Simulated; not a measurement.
**AlAgS₂: energy along a strain**

AlAgS₂, P3m1, a = 3.500 Å, c = 6.840 Å (as given, not relaxed at this level: -2.9 GPa, forces to 1.20 eV/Å). The structure is a COD entry; whether it is the stable form wasn't checked. The program: LDA, PAW, 420 eV, Γ-centred 9×9×4 mesh on 4 atoms, Gaussian smearing 0.05 eV; no spin polarisation. Cell vectors (Å): 3.500 0.000 0.000; -1.750 3.031 0.000; 0.000 0.000 6.840. The cell is strained by x per cent times the pattern (0 0 1 0 0 0) in the order xx yy zz yz xz xy (engineering shears), with fractional coordinates held. y is the free energy over the start, V0 = 18.141 Å³/atom.

| x (%) | y (meV/atom) |
| --- | --- |
| -4.00 | ? |
| -3.00 | -3.78 |
| -2.00 | -4.86 |
| -1.00 | -3.55 |
| 0.00 | 0.00 |
| 1.00 | 5.66 |
| 2.00 | 13.31 |
| 3.00 | 22.82 |
| 3.50 | 28.24 |
| 4.00 | 34.09 |

Q: Fit y = c1 x + c2 x² + c3 x³ to the other rows, get the stiffness along the pattern, and predict the missing energy.

A: Least squares on the rows shown. y = 4.6232 x + 1.0578 x² − 0.020859 x³. The clamped-ion stiffness p·C·p = 2 × 10.58 eV × 160.2 / 18.141 Å³ = 187 GPa, which is C33 in these axes (second derivative at the start, which stands under stress). At x = -4.00 the fit asked for gives -0.23 meV/atom. The run gave -0.15 meV/atom, so the fit is 0.08 meV/atom too low, a small miss on the scale of the series.

Cost: 10 of the runs behind this (LDA single point; inputs of 4 atoms) took 9.6 to 10 s of wall time each (median 9.7 s), on one thread (processor not recorded). The program was a development build.
